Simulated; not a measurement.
**TiSi: a faulty run and its cure**

Someone meant to compute TiSi with r2SCAN, plane waves and PAW and wrote this input.

```yaml
crystal:
  lattice:
    - [2.010316435, 0.0, 0.0]
    - [0.0, 0.9560624984, 1.1321641371]
    - [0.0, -0.9560624984, 1.1321641371]
  atoms:
    - { symbol: Ti, position: [0.0, 0.044836, 0.044836] }
    - { symbol: Si, position: [0.5, 0.556664, 0.556664] }
basis:
  ecutwfc: 500
kpoints:
  mp_grid: { grid: [12, 16, 16] }
hamiltonian:
  xc: r2scan
scf:
  occupations: { method: gaussian, width: 0.1 }
  max_iter: 78
output:
  forces: true
  stress: true
  eigenvalues: true
```

Command:

```bash
dft run input.yaml --threads 1 --pin off --max-ram 2560MiB --backend cpu --events-out ev --progress --plain --runs-dir out
```

From the log (HF is the Harris–Foulkes energy, dr2 the density residual in eV):

```text
Bands: 12, of which v1, the nominal top of the filled ones, is band 8 counted from 1 (7 counted from 0)
Symmetry: 4 space group operations
Space group: Amm2 (ITA 38), of the structure as read, at distance tolerance 1.6e-5 Å
k-points: 511 of 3072 (time reversal used)
PAW frozen core: Ti, regenerated for the run's functional (the file was generated under x = pbe(κ = 0.804, μ = 0.2195), c = pbe(β = 0.0667))
PAW frozen core: Si, regenerated for the run's functional (the file was generated under x = pbe(κ = 0.804, μ = 0.2195), c = pbe(β = 0.0667))
Initial density: superposition of atomic densities, corrected by the library's trained network
SCF iter   1: HF=-3151.728369 eV  Δρ=3.87e0  dr2=3.20e2  dr2_τ=2.77e1
SCF iter   2: HF=-3015.313517 eV  Δρ=8.04e-1  dr2=1.17e1  dr2_τ=1.87e1
SCF iter   3: HF=-3008.134121 eV  Δρ=1.24e-1  dr2=1.75e-1  dr2_τ=3.00e-1
SCF iter   4: HF=-3008.338772 eV  Δρ=6.58e-2  dr2=1.14e-1  dr2_τ=1.90e-2
SCF iter   5: HF=-3008.325616 eV  Δρ=1.34e-2  dr2=1.09e-3  dr2_τ=1.16e-3
SCF iter   6: HF=-3008.330092 eV  Δρ=2.74e-3  dr2=4.73e-5  dr2_τ=1.79e-5
SCF iter   7: HF=-3008.330292 eV  Δρ=4.13e-4  dr2=2.06e-6  dr2_τ=1.81e-7
SCF iter   8: F=-3008.330296 eV  HF=-3008.330296 eV  Δρ=4.80e-5  dr2=3.76e-8  dr2_τ=1.26e-8
SCF 1 converged in 8 iterations: F = -3008.330296 eV  dr2 = 3.76e-8
  Residual-converged pass: ⟨swp⟩=1.0  max |occ|·‖R‖ = 4.7e-6 eV (tolerance 6.7e-6 eV) dr2=3.76e-8  dr2_τ=1.26e-8  dr2_onsite=2.07e-8  max |Δocc| = 2.8e-8
SCF converged after 8 iterations
Free energy (F): -3008.330296 eV
E sigma→0 (E₀):  -3008.329067 eV
Entropy (-TS):   -0.002457 eV (-1.229 meV/atom)
Fermi energy:    83.404565 eV
--- Forces (eV/Å), atoms counted from 1 ---
  atom   1  Ti    -0.00000000    -0.00000000     1.42405256
  atom   2  Si     0.00000000     0.00000000    -1.42270433
--- Stress (GPa, compression-positive) ---
     6928.826626      -0.000000      -0.000000
       -0.000000    8413.178700      -0.000000
       -0.000000      -0.000000    8879.409821
  P = ⅓ Tr σ = 8073.8050 GPa (80738.050 kbar)
```

Problem. The run converged, but its numbers aren't those of the intended crystal and state. Why?

Solution. The fault is lattice vectors converted from bohr twice. Every length is 0.529 of its true value, so the cell is crushed to 15 % of its volume. The cure is the vectors in angstrom.

The change to the input (which also takes the iteration limit of the reference run):

```diff
 crystal:
   lattice:
-    - [2.010316435, 0.0, 0.0]
-    - [0.0, 0.9560624984, 1.1321641371]
-    - [0.0, -0.9560624984, 1.1321641371]
+    - [3.798949, 0.0, 0.0]
+    - [0.0, 1.806697, 2.139481]
+    - [0.0, -1.806697, 2.139481]
 scf:
-  max_iter: 78
```

Result of the mended run: no gap, a pressure of -1.93 GPa. The faulty run's energy lay 68.08 eV per atom higher.

The mended run took 50 s on 1 thread of Intel(R) Xeon(R) Platinum 8259CL CPU @ 2.50GHz (Skylake/Cascade Lake) (shared host), peak memory 0.66 GiB.